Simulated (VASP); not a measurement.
AlP, 2 atoms in the cell. Symmetry: F-43m, No. 216, cubic system. Conventional cell: a = 5.451 Å, b = 5.451 Å, c = 5.451 Å, α = 90.00°, β = 90.00°, γ = 90.00°. P (site symmetry -43m) is surrounded by 4 Al at 2.36 Å. Around Al (site symmetry -43m) lie 4 P at 2.36 Å. 

* Program: VASP 6.6.1
* Task: G0W0 quasiparticle levels
* Functional: PBE
* Potentials or basis: VASP PAW PBE potentials, release 64 (P_GW, Al_GW)
* Cutoff: 520 eV
* k mesh: 5 × 5 × 5
* Occupations: gaussian, width 0.01 eV
* Spin: no spin polarisation
* GW scheme: G0W0
* GW iterations: 1
* Cutoff of the response function: 260
* Empty bands: 242
* Frequency points: 72
* Further INCAR settings: ALGO = EVGW0; EDIFF = 1e-08; NBANDS = 246

Potentials or basis: VASP PAW PBE potentials, release 64 (P_GW, Al_GW).

Launch:

```bash
$ cat potpaw_PBE.64/P_GW/POTCAR potpaw_PBE.64/Al_GW/POTCAR > POTCAR
$ cp INCAR.step1 INCAR
$ mpirun -np 1 vasp_std > vasp.out
$ cp INCAR.step2 INCAR
$ mpirun -np 1 vasp_std > vasp.out
$ cp INCAR.step3 INCAR
$ mpirun -np 1 vasp_std > vasp.out
```

Hardware: 1 thread of Intel(R) Xeon(R) Platinum 8259CL CPU @ 2.50GHz (Skylake/Cascade Lake), on a shared host.

Q: Estimate the wall time of this run.

A: It took 8.8 min on 1 thread of Intel(R) Xeon(R) Platinum 8259CL CPU @ 2.50GHz (Skylake/Cascade Lake) (shared host), peak memory 1.1 GiB. 
